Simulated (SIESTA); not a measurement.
Runs of SIESTA 5.4.2 on BiO. Symmetry: R3m, No. 160, trigonal system. Conventional cell: a = 4.000 Å, b = 4.000 Å, c = 9.367 Å, α = 90.00°, β = 90.00°, γ = 120.00°. Bi (site symmetry 3m) has 4 O at 2.41 to 2.44 Å as nearest neighbours. O (site symmetry 3m) has 4 Bi at 2.41 to 2.44 Å as nearest neighbours. The cell comes from a database or a generator and needn't be the stable form of this composition.

```tsv
potentials or basis	gap on the mesh (eV)	pressure (GPa)	largest force (eV/Å)
PseudoDojo 0.4 standard (PBE files), SZ (energy shift 0.003 Ry)	none	9.2	0.03
PseudoDojo 0.4 standard (PBE files), TZP (energy shift 0.003 Ry; two zetas on semicore shells)	none	2.3	0.02
PseudoDojo 0.4 standard (PBE files), DZDP (energy shift 0.003 Ry; two zetas on semicore shells)	none	(a)	0.03
PseudoDojo 0.4 standard (PBE files), SZP (energy shift 0.003 Ry)	none	(b)	0.01
PseudoDojo 0.4 standard (PBE files), TZDP (energy shift 0.003 Ry; two zetas on semicore shells)	none	2.1	0.02
PseudoDojo 0.4 standard (PBE files), DZ (energy shift 0.003 Ry; two zetas on semicore shells)	none	2.1	0.01
PseudoDojo 0.4 standard (PBE files), DZP (energy shift 0.003 Ry; two zetas on semicore shells)	none	2.7	0.02
```

Alike in all rows: task single point; level PBE; no spin polarisation; cell as given; k mesh 8 × 8 × 8; smearing fermi-dirac 0.05 eV; grid cutoff 800 Ry; energy shift 0.003 Ry.

Task: Fill in the values left out.

Result: (a) 2.6; (b) 5.4.

Caveats: spin-orbit coupling is left out, which moves the levels of the heavy elements; the basis of atomic orbitals isn't converged, which shifts pressures, moduli and gaps; an odd number of electrons without spin polarisation forces a metal; a magnetic or distorted state may lie lower; the basis has no polarisation orbitals (some runs).

A k mesh can miss the band edges, and the runs leave out spin-orbit coupling on Bi.

A gap of «none» marks a metal or a gap under the smearing width.

Timing: 7 timed runs behind this (PBE single point; inputs of 2 atoms) took 9.7 to 78 s of wall time each (median 39 s), on one thread of Arm Neoverse V1. Launch command of the longest: `siesta < BiO.fdf > BiO.out 2>&1`. The hosts were shared, so the times are rough.
